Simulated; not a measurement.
The system is LuSb.

```
CELL_PARAMETERS angstrom
0.00000 3.03933 3.03933
3.03933 0.00000 3.03933
3.03933 3.03933 0.00000
ATOMIC_POSITIONS crystal
Lu 0.00000 0.00000 0.00000
Sb 0.50000 0.50000 0.50000
```

The cell is a database's computed one.

Base run:

```yaml
Program: an electronic-structure code
Functional: r2SCAN
Potentials_or_basis: built-in PAW
Cutoff: "500 eV (not typed: the program's choice for these potentials)"
k_mesh: 8 × 8 × 8
Occupations: fermi-dirac, width 0.05 eV
Spin: no spin polarisation
```

Its results: band gap on the k mesh none (metal or under the smearing width); pressure -0.1 GPa.

**Question.** The run is repeated on the same cell with these changes: functional from r2SCAN to LDA; cutoff from 500 eV (not typed: the program's choice for these potentials) to 420 eV (not typed: the program's choice for these potentials). What comes out?

**Answer.** Band gap on the k mesh none (metal or under the smearing width); pressure -4.7 GPa.

Caveats: spin-orbit coupling is left out, which moves the levels of the heavy elements; the PAW data sets come from PBE, with cores solved anew for the run's functional, which leaves a small shift of forces and pressure.

Wall time of the runs with 2 atoms in the input: LDA band structure, 5.4 s; r2SCAN band structure, 9.1 s. They ran on 2 threads of Arm Neoverse V1. This isn't a like-for-like benchmark. The hosts were shared with other jobs. The program was a development build.
